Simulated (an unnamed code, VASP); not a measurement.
C3N4 in VASP and in the unnamed code

The input INCAR:

```
SYSTEM = C3N4
  PREC = Accurate
  ENCUT = 520
  EDIFF = 1E-7
  ISMEAR = -1
  SIGMA = 0.05
  LREAL = .FALSE.
  LASPH = .TRUE.
  NELM = 80
  ALGO = Normal
  ISIF = 2
  LWAVE = .FALSE.
  LCHARG = .FALSE.
  GGA = PE
  NBANDS = 25
```

Contents of KPOINTS:

```
Automatic mesh
0
G
  8 8 8
  0 0 0
```

File POSCAR:

```
C3N4
1.0
    3.3861989751      0.0000000000      0.0000000000
    0.0000000000      3.3861989751      0.0000000000
    0.0000000000      0.0000000000      3.3861989751
N C
4 3
Direct
    0.7543130000      0.2456870000      0.2456870000
    0.2456870000      0.7543130000      0.2456870000
    0.7543130000      0.7543130000      0.7543130000
    0.2456870000      0.2456870000      0.7543130000
    0.0000000000      0.5000000000      0.0000000000
    0.5000000000      0.0000000000      0.0000000000
    0.0000000000      0.0000000000      0.5000000000
```

File input.yaml:

```yaml
crystal:
  lattice:
    - [3.3861989751, 0.0, 0.0]
    - [0.0, 3.3861989751, 0.0]
    - [0.0, 0.0, 3.3861989751]
  atoms:
    - { symbol: "N", position: [0.754313, 0.245687, 0.245687] }
    - { symbol: "N", position: [0.245687, 0.754313, 0.245687] }
    - { symbol: "N", position: [0.754313, 0.754313, 0.754313] }
    - { symbol: "N", position: [0.245687, 0.245687, 0.754313] }
    - { symbol: C, position: [0.0, 0.5, 0.0] }
    - { symbol: C, position: [0.5, 0.0, 0.0] }
    - { symbol: C, position: [0.0, 0.0, 0.5] }
hamiltonian:
  xc: pbe
  pseudopotentials: { kind: paw }
kpoints:
  mp_grid: { grid: [8, 8, 8] }
scf:
  occupations: { method: fermi_dirac, width: 0.05 }
output:
  forces: true
  stress: true
  eigenvalues: true
  write_density: true
  write_potential: true
  elf: true
  volumetric_format: npy
```

Change from the starting cell: volume scaled by 0.94.

Alike in both runs: task single point; functional PBE; k mesh 8 × 8 × 8; occupations fermi-dirac, width 0.05 eV; no spin polarisation.

|  | VASP | unnamed code |
| --- | --- | --- |
| version | VASP 6.6.1 | unnamed code |
| potentials or method | VASP PAW PBE potentials, release 64 (N, C) | unnamed-code PAW |
| plane-wave cutoff (eV) | 520 | 420 |
| valence electrons in the cell | 32 | 32 |

|  | VASP | unnamed code | unnamed code less VASP |
| --- | --- | --- | --- |
| gap on the k mesh at the Fermi level (eV) | 2.62 | 2.64 | +0.021 |
| least direct gap on the mesh (eV) | 2.62 | 2.64 | +0.021 |
| pressure (GPa) | 28.0 | 27.0 | -0.97 |
| rms of the force components (eV/Å) | 0.198 | 0.193 | -0.0045 |

Atom by atom the forces differ by 0.005 eV/Å (rms over components). The functional is the same, so the differences come from potentials, cutoffs and numerics.

Caveats: the pressure holds a Pulay correction of +1.3 GPa for the finite cutoff (unnamed code). A k mesh can miss the band edges.

How long it took:

|  | VASP | unnamed code |
| --- | --- | --- |
| wall time | not given | 1.2 s |
| run on | 1 core | 4 threads |
| processor | AMD EPYC 9R45 (Zen 5) | Arm Neoverse V1 |
| launch command | `mpirun -np 1 vasp_std > vasp.out` | `dft run input.yaml --threads 4 --pin off --max-ram 10240MiB --backend cpu --events-out ev --progress --plain --runs-dir out` |

Each run was timed once on a shared host, so it is rough. A time includes anything else that the run computed. The unnamed code was a development build. These times show the scale of the cost.
